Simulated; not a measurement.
HfCo (Pm-3m)

All numbers below come from DFT PBEsol, scalar-relativistic, plane waves, PAW.

Settings: cutoff 420 eV, Γ-centred mesh 14×14×14 on the computed 2-atom cell, Gaussian smearing of 0.10 eV; no spin polarisation.

The structure is relaxed at this level of theory with its symmetry kept. Whether it is the stable form of this composition wasn't checked.

```
CELL_PARAMETERS angstrom
3.11002 0.00000 0.00000
0.00000 3.11002 0.00000
0.00000 0.00000 3.11002
ATOMIC_POSITIONS crystal
Hf 0.50000 0.50000 0.50000
Co 0.00000 0.00000 0.00000
```

| Property | Result |
| --- | --- |
| Space group | Pm-3m (No. 221) |
| Volume per atom | 15.04 Å³ |
| Formation energy from the elements' standard states (uncorrected) | -0.379 eV/atom |
| Kohn–Sham band gap | none (metal) |
| Density of states at the Fermi level | 2.18 states/eV per cell |
| Löwdin character within 0.5 eV of the Fermi level | Co 3d 56 %, Hf 5d 33 %, unprojected 4 % |
| Bulk modulus | 179 GPa |
| Its pressure derivative | 3.9 |
| Bader charges (e) | Hf (1 in the cell) 1.21, Co (1 in the cell) -1.21 |

Spin-orbit coupling is left out, which matters for the bands of heavy elements. Spin polarisation was left out, and a magnetic state may lie lower.

A ferromagnetic start lost its moments in a first run, so spin was left out; other magnetic orders weren't tried.

Timing: 8 of the runs behind this (inputs of 2 atoms) needed 9 to 43 s of wall time each (median 14 s), on 1 to 2 threads of Arm Neoverse N1 or Intel Xeon Platinum 8488C (Sapphire Rapids), where recorded. Some hosts were shared with other jobs. The program was a development build.
